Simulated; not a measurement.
**Which way does CdBr2 + HgI2 ⇌ CdI2 + HgBr2 run?**

Plane-wave DFT with scalar-relativistic PAW potentials, cutoff 420 eV, Γ-centred meshes chosen by cell and gap, Gaussian smearing with energies taken to zero width. Every cell was relaxed (cell and atoms) in a run of its own, within the symmetry of its start. Functional: PBE+D3(BJ).

Total energies hold large constants for each element; a whole number of eV per atom of each element is taken off below, which cancels in a balanced reaction.

| compound | lowest structure computed | structures tried | V (Å³/atom) | gap on mesh (eV) | E (eV per formula unit, common shift removed) |
| --- | --- | --- | --- | --- | --- |
| CdBr2 | R-3m | 3 | 29.03 | 2.81 | -4.2483 |
| HgI2 | P4_2/nmc | 2 | 40.11 | 1.08 | -2.0350 |
| CdI2 | R-3m | 7 | 35.46 | 2.28 | -2.9902 |
| HgBr2 | Cmc2_1 | 2 | 32.34 | 2.18 | -2.9493 |

Q: Work out the reaction energy at 0 K.

A: ΔE = E(CdI2) + E(HgBr2) − E(CdBr2) − E(HgI2) = 0.344 eV, or 33 kJ per mole of reaction (57 meV/atom). The left side is lower: Cd takes Br and Hg takes I. Pauling's electronegativities (Cd 1.69, Hg 2.0; Br 2.96, I 2.66) would pair Cd with Br, the most ionic bond; the result follows that. All four are computed as solids; where they are solids at ordinary conditions entropy changes little. A lower structure that wasn't tried would shift the value, and mixed crystals may lie lower than either side. This functional puts CdI2 lowest in R-3m, which isn't its usual phase at room temperature.

Spin-orbit coupling is left out, which matters for the bands of heavy elements. An odd mesh misses points on the zone edge, so a gap read on it can be too wide.

Timing: 4 timed runs behind this (PBE+D3(BJ) cell relaxation; inputs of 6 to 9 atoms) needed 35 s to 4 min of wall time each, on 1 to 2 threads of various Arm Neoverse and Intel Xeon processors (where recorded). Launch command of the longest: `dft run input.yaml --threads 1 --pin off --max-ram 3072MiB --backend cpu --events-out ev --progress --plain --runs-dir out`. Some hosts were shared, so the times are rough. The program was a development build.
